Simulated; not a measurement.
# AgCSN: ¹⁴N nuclear quadrupole resonance

Cell: an entry of the Crystallography Open Database (COD), ions relaxed with PBE at fixed cell.

Space group C2/c (No. 15); a = 8.7920, b = 7.9980, c = 8.2070 Å, β = 93.75°.

| site | Wyckoff | site symmetry | x | y | z |
| --- | --- | --- | --- | --- | --- |
| Ag | 8f | 1 | 0.5976 | 0.8522 | 0.0997 |
| C | 8f | 1 | 0.8574 | 0.1081 | 0.8878 |
| S | 8f | 1 | 0.7376 | 0.9717 | 0.7996 |
| N | 8f | 1 | 0.4443 | 0.7022 | 0.9521 |

One atom of each set is listed; the run and its k-mesh use a cell of 16 atoms with edges of 5.94, 5.94, 8.21 Å.

Level of theory: DFT, PBE, plane waves and PAW, scalar-relativistic, 420 eV cutoff, Γ-centred 5×5×4 k-points, Fermi–Dirac smearing 0.02 eV.

¹⁴N: I = 1, Q = 20.44 mb (year-2017 value). Static lattice, zero field.

Question: At which frequencies do the ¹⁴N NQR lines lie?

Answer: For I = 1 the lines are ν± = (3/4)|C_Q|(1 ± η/3) and ν₀ = |C_Q|η/2.

```
site  atoms  V_zz (10²¹ V/m²)  C_Q (MHz)     η  line frequencies (MHz)
   N      4             -2.99      -1.48  0.46      0.337, 0.941, 1.28
```

At N V_zz points along the shorter of its two bonds, to C (within 4°).

Without spin–orbit coupling (the program notes it for Ag) the gradients can shift by some per cent, and by up to a factor of two, as the program warns.

Timing: the run behind this (16 atoms in its input) needed 7.2 min of wall time on one thread of Intel Xeon at 2.5 GHz (Skylake/Cascade Lake), with a peak memory of 1 GiB. Command: `dft run input.yaml --threads 1 --pin off --max-ram 3072MiB --backend cpu --events-out ev --progress --plain --runs-dir out`. The host was shared, so the time is rough. The program was a development build.
